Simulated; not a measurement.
# TiRh: strain energy, fitted

TiRh, P4/mmm, a = 2.926 Å, c = 3.370 Å. The structure is a COD entry; whether it is the stable form wasn't checked. The program: PBEsol, PAW, 420 eV, Γ-centred 18×18×16 mesh on 2 atoms, Gaussian smearing 0.10 eV; no spin polarisation. Series: uniaxial strain along a, with b, c and atoms relaxed; x is the strain in per cent. y is the free energy over the unstrained cell, V0 = 14.430 Å³/atom.

| x (%) | y (meV/atom) |
| --- | --- |
| -3.0 | ? |
| -2.0 | 2.87 |
| -1.0 | 0.40 |
| 0.0 | 0.00 |
| 1.0 | 1.03 |
| 2.0 | 3.40 |
| 3.0 | 6.28 |

Problem. Fit y = c2 x² + c3 x³ to the other rows, turn c2 into a modulus, and predict the missing energy.

Solution. Least squares on the rows shown. y = 0.7282 x² − 0.002940 x³. In eV per unit strain² c2 is 7.282; this is Young's modulus along the axis (E = ½ Y V0 ε²): 2 × 7.282 × 160.2 / (14.430) = 162 GPa. With a term in x⁴ added, the coefficient of x² becomes 0.9026, 24 % more, which shows how far this figure hangs on the form. At x = -3.0 the fit asked for gives 6.63 meV/atom. The run gave 7.49 meV/atom, so the fit is 0.86 meV/atom too low, 11 % of the span of the series, against an rms of 0.32 meV/atom on the fitted rows. The row lies outside the fitted range. With a term in x⁴ added, a fit to the same known rows predicts 4.51 meV/atom, further off still.

Wall time of the runs with 2 atoms in the input, where recorded: PBEsol single point, 8.8 s on one thread of Arm Neoverse V2; PBEsol cell relaxation (6 runs), 1.7 to 2.2 min each on one thread of Arm Neoverse V1. This isn't a like-for-like benchmark. The hosts were shared, and the program was a development build.
